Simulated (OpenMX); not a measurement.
The system is Ti2O.

```
Ti O
1.0
     2.91940    0.00000    0.00000
    -1.45970    2.52827    0.00000
     0.00000    0.00000    4.71300
Ti O
2 1
Direct
  0.33333 0.66667 0.72126
  0.66667 0.33333 0.27874
  0.00000 0.00000 0.00000
```

```yaml
Program: OpenMX 3.8.5
Task: single point
Functional: PBE
Potentials_or_basis: OpenMX 2013 PBE set, Ti7.0-s3p2d1, O6.0-s2p2d1, grid cutoff 400 Ry
k_mesh: 11 × 11 × 7
Occupations: fermi-dirac, width 0.05 eV
Spin: no spin polarisation
```

On this cell: pressure 10.8 GPa; largest force 0.974 eV/Å; band gap on the k mesh none (metal or under the smearing width).

The same run follows on a disturbed copy (atoms moved at random, drawn with an rms of 0.05 Å):

```xyz
3
Lattice="2.9194 0.0000 0.0000 -1.4597 2.5283 0.0000 0.0000 0.0000 4.7130" Properties=species:S:1:pos:R:3 pbc="T T T"
Ti    0.0328    1.6730    3.4365
Ti    1.4610    0.8678    1.3371
O     0.0205    0.0285    0.0058
```

Question: What does the disturbed cell give?

Answer: The energy (extrapolated to zero smearing) moves by -0.7 meV/atom; pressure 10.9 GPa; largest force 0.959 eV/Å; band gap on the k mesh none (metal or under the smearing width).

Forces in eV/Å, atoms in the order of the input:
```
Ti  -0.079  0.205  0.606
Ti   0.115  0.012 -0.952
O   -0.039 -0.228  0.343
```

Caveats: the transition metal has a single d function, too few for pressures, volumes and moments; the basis of atomic orbitals isn't converged, which shifts pressures, moduli and gaps; semilocal functionals often make such compounds metallic where correlation or magnetic order opens a gap, which also shifts bond lengths.

Timing: two timed runs behind this (PBE single point; inputs of 3 atoms) took 2.1 min of wall time each, on one thread of Arm Neoverse V1. Launch command: `openmx Ti2O.dat -nt 1 > Ti2O.std`. The hosts were shared with other jobs.
